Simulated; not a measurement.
Input and command of a plane-wave DFT calculation:

```yaml
crystal:
  lattice:
    - [3.8681183844, -9.0e-10, -8.37807e-05]
    - [-1.3e-09, 5.4703454801, -0.0001172694]
    - [1.9340140711, -2.7352173998, 2.0442541811]
  atoms:
    - { symbol: Ga, position: [1.64328e-05, 0.0045455003, -1.70043e-05] }
    - { symbol: As, position: [0.4999835672, 0.7454544997, 1.70043e-05] }
basis:
  ecutwfc: 420
kpoints:
  mp_grid: { grid: [9, 7, 16] }
  band_path: { path: [VBM, CBM], npoints: 2 }
hamiltonian:
  xc: pbesol
scf:
  occupations: { method: gaussian, width: 0.02 }
output:
  forces: true
  stress: true
  eigenvalues: true
```

```bash
dft run input.yaml --threads 2 --pin off --max-ram 5120MiB --backend cpu --events-out ev --progress --plain --runs-dir out
```

Processor: Intel(R) Xeon(R) 6975P-C (Granite Rapids), 2 threads, on a host shared with other jobs.

Estimate time, memory and problem size.

About 16 s on 2 threads of Intel(R) Xeon(R) 6975P-C (Granite Rapids) (shared host), peak memory 0.72 GiB. It solves 18 bands at 505 k points (the mesh reduced by symmetry) with about 881 plane waves, in 6 SCF iterations.
